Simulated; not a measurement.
**Where the states of CuRhO₂ lie**

```yaml
crystal:
  lattice:
    - [1.53750, 0.88768, 5.72167]
    - [-1.53750, 0.88768, 5.72167]
    - [0.00000, -1.77535, 5.72167]
  atoms:
    - { symbol: Cu, position: [0.00000, 0.00000, 0.00000] }
    - { symbol: Rh, position: [0.50000, 0.50000, 0.50000] }
    - { symbol: O, position: [0.11100, 0.11100, 0.11100] }
    - { symbol: O, position: [0.88900, 0.88900, 0.88900] }
```

The geometry is COD entry 1008162, unchecked; take it as a test cell.

Method: DFT, PBEsol, all-electron LAPW, scalar-relativistic.

Numerical set-up: a Γ-centred 14×14×14 k mesh, Fermi–Dirac smearing of 0.05 eV, basis error target 1 meV/atom, no spin polarisation.

States per eV and cell, averaged over 0.6 eV, from -8.2 to 6.6 eV, with energies (bin centres) from the valence-band top; empty bins are left out. The partial columns, the largest 3 alone, are projections on Löwdin-orthogonalised atomic shells (those that the program's projection atoms carry: the occupied ones and, for some elements, an empty d or f shell; other empty shells have no column), summed over atoms of an element. Weights on diffuse s and p shells depend on that basis and aren't pure angular character.

| E (eV) | total | O 2p | Cu 3d | Rh 4d |
| --- | --- | --- | --- | --- |
| -8.0 | 0.96 | 0.58 | 0.04 | 0.23 |
| -7.4 | 3.02 | 1.89 | 0.10 | 0.83 |
| -6.8 | 4.03 | 2.63 | 0.14 | 1.12 |
| -6.2 | 2.51 | 1.64 | 0.15 | 0.60 |
| -5.6 | 2.76 | 2.01 | 0.11 | 0.47 |
| -5.0 | 1.80 | 1.33 | 0.12 | 0.25 |
| -4.4 | 3.77 | 3.00 | 0.39 | 0.26 |
| -3.8 | 1.12 | 0.89 | 0.13 | 0.06 |
| -3.2 | 0.59 | 0.08 | 0.32 | 0.03 |
| -2.6 | 2.20 | 0.07 | 1.72 | 0.18 |
| -2.0 | 9.06 | 0.25 | 7.51 | 1.15 |
| -1.4 | 6.01 | 0.42 | 4.07 | 1.40 |
| -0.8 | 5.53 | 0.77 | 0.81 | 3.71 |
| -0.2 | 3.30 | 0.68 | 0.40 | 1.94 |
| 1.0 | 0.64 | 0.09 | 0.07 | 0.27 |
| 1.6 | 1.79 | 0.36 | 0.16 | 0.71 |
| 2.2 | 2.49 | 0.73 | 0.10 | 1.23 |
| 2.8 | 2.82 | 1.03 | 0.07 | 1.22 |
| 3.4 | 1.97 | 0.54 | 0.10 | 0.42 |
| 4.0 | 0.26 | 0.02 | 0.00 | 0.02 |
| 4.6 | 0.03 | 0.00 | 0.00 | 0.00 |
| 5.2 | 0.15 | 0.01 | 0.00 | 0.00 |
| 5.8 | 0.85 | 0.07 | 0.02 | 0.02 |
| 6.4 | 0.67 | 0.05 | 0.01 | 0.01 |

Which of the resolved shells contributes most in the top eV of the valence band?

Rh 4d, with 64 % of all states there; O 2p follows with 17 %.

Where is the centre of the filled Cu 3d states between -14 eV and the top of the filled states?

-2.09 eV from the valence-band top.

The run behind this (4 atoms in its input) took 6.8 min of wall time on one thread of Arm Neoverse V2, with a peak memory of 2.5 GiB. Command: `dft run input.yaml --threads 1 --pin off --max-ram 4096MiB --backend cpu --events-out ev --progress --plain --runs-dir out`. The host was shared, so the time is rough. The program was a development build.
